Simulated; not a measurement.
**Li3BrO: relaxation and properties**

One table from this session's results is given with a row withheld; the runs are named, their logs left out.

Program: an electronic-structure code. Level of theory: DFT r2SCAN, scalar-relativistic, plane waves, PAW. These are calculated values, not measurements.

## The system as given

Symmetry: Pm-3m, No. 221, cubic system. Conventional cell: a = 4.056 Å, b = 4.056 Å, c = 4.056 Å, α = 90.00°, β = 90.00°, γ = 90.00°. Li (site symmetry 4/mmm) has 2 O at 2.03 Å and 8 Li at 2.87 Å and 4 Br at 2.87 Å as nearest neighbours. Around Br (site symmetry m-3m) lie 12 Li at 2.87 Å. O (site symmetry m-3m) has 6 Li at 2.03 Å as nearest neighbours.

Coordinates:

```cif
data_structure
_symmetry_space_group_name_H-M 'Pm-3m'
_symmetry_Int_Tables_number 221
_cell_length_a 4.0560
_cell_length_b 4.0560
_cell_length_c 4.0560
_cell_angle_alpha 90.000
_cell_angle_beta 90.000
_cell_angle_gamma 90.000
_cell_volume 66.73
loop_
_atom_site_label
_atom_site_type_symbol
_atom_site_symmetry_multiplicity
_atom_site_Wyckoff_symbol
_atom_site_fract_x
_atom_site_fract_y
_atom_site_fract_z
_atom_site_occupancy
Li1 Li 3 d 0.50000 0.00000 0.00000 1
Br1 Br 1 b 0.50000 0.50000 0.50000 1
O1 O 1 a 0.00000 0.00000 0.00000 1
```

The structure comes from the Crystallography Open Database.

Set-up of the first run:

(A quick probe on a coarse mesh, which set the mesh and smearing, is not shown.)

input.yaml reads:

```yaml
crystal:
  lattice:
    - [4.056, 0.0, 0.0]
    - [0.0, 4.056, 0.0]
    - [0.0, 0.0, 4.056]
  atoms:
    - { symbol: Li, position: [0.5, 0.0, 0.0] }
    - { symbol: Li, position: [0.0, 0.5, 0.0] }
    - { symbol: Li, position: [0.0, 0.0, 0.5] }
    - { symbol: Br, position: [0.5, 0.5, 0.5] }
    - { symbol: O, position: [0.0, 0.0, 0.0] }
basis:
  ecutwfc: 500
kpoints:
  mp_grid: { grid: [6, 6, 6] }
hamiltonian:
  xc: r2scan
scf:
  occupations: { method: gaussian, width: 0.02 }
output:
  forces: true
  stress: true
  eigenvalues: true
relax:
  adjacent_minimum: "off"
  f_tol: 0.005
  max_steps: 80
  cell: { stress_tol: 0.05 }
```

Among the steps run: Full relaxation; Static run: bands, density of states and charges; Band edges anywhere in the zone; Eigenvalues a small step from each edge; The cell scaled to 0.97 of its volume; Volume × 1.03; The cell scaled to 0.94 of its volume; Point at V/V0 = 1.06.

One table of the session follows, with a row left open; its other results are not shown here.

It belongs to the step «Equation of state». 

| volume (Å³/atom) | energy above the lowest point (meV/atom) | pressure (GPa) | gap on the mesh (eV) |
| --- | --- | --- | --- |
| 11.611 | 8.2 | 3.74 | 5.24 |
| 11.982 | ? | ? | ? |
| 12.353 | 0.0 | 0.00 | 5.17 |
| 12.723 | 1.8 | -1.48 | 5.13 |
| 13.094 | 6.7 | -2.75 | 4.99 |

Estimate the missing values for volume (Å³/atom) = 11.982.

Worked estimate for «energy above the lowest point (meV/atom)». A straight line through the neighbours (11.611, 8.2) and (12.353, 0.0) gives 8.2 + (0.0 − 8.2) × (11.982 − 11.611) / (12.353 − 11.611) = 4.1; a parabola fitted to 3 rows on both sides gives 2.1.

The run gave: energy above the lowest point (meV/atom): 1.9; pressure (GPa): 1.73; gap on the mesh (eV): 5.21. In «energy above the lowest point (meV/atom)» the line misses by +2.2 and the parabola by +0.2.

Timing: 9 of the runs behind this (inputs of 5 atoms) took 2.6 to 36 s of wall time each (median 3.9 s), on one thread (processor not recorded). Among them: r2SCAN single point (6 runs), 2.6 to 36 s each; r2SCAN cell relaxation, 18 s. Each time covers all that its run computed. The program was a development build.
